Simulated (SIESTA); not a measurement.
The system is K.

```
CELL_PARAMETERS angstrom
10.07961 0.00000 0.00000
0.00000 10.07961 0.00000
0.00000 0.00000 4.32460
ATOMIC_POSITIONS crystal
K 0.00000 0.00000 0.00000
```

This isn't the form of K at room conditions, which is bcc.

```yaml
Program: SIESTA 5.4.2
Task: single point
Functional: PBE
Potentials_or_basis: PseudoDojo 0.4 standard (PBE files)
Basis: DZP (energy shift 0.002 Ry; d shell added on K)
Grid_cutoff: 800 Ry
Energy_shift: 0.002 Ry
k_mesh: 3 × 3 × 6
Occupations: fermi-dirac, width 0.05 eV
Spin: no spin polarisation
```

On this cell: pressure 0.0 GPa; band gap on the k mesh none (metal or under the smearing width).

The same run follows on a disturbed copy (cell strained at random at fixed volume):

```xyz
1
Lattice="10.2880 0.0362 -0.0363 0.0362 9.8272 -0.0701 -0.0156 -0.0301 4.3462" Properties=species:S:1:pos:R:3 pbc="T T T"
K     0.0360    0.0029    0.0077
```

What does the disturbed cell give?

The energy (extrapolated to zero smearing) moves by +1.4 meV/atom; pressure 0.0 GPa; band gap on the k mesh none (metal or under the smearing width).

Stress tensor (GPa, compression positive):
```
 0.00  0.00  0.00
 0.00  0.00  0.00
 0.00  0.00 -0.11
```

Caveats: semicore shells carry a single zeta, which can move pressures by several GPa and volumes by a few percent; the basis of atomic orbitals isn't converged, which shifts pressures, moduli and gaps.

Run times: of two timed runs behind this (PBE single point), the shorter took 25 s of wall time and the longer 29 s, on one thread of Arm Neoverse V1. Launch command: `siesta < K.fdf > K.out 2>&1`. The hosts were shared with other jobs.
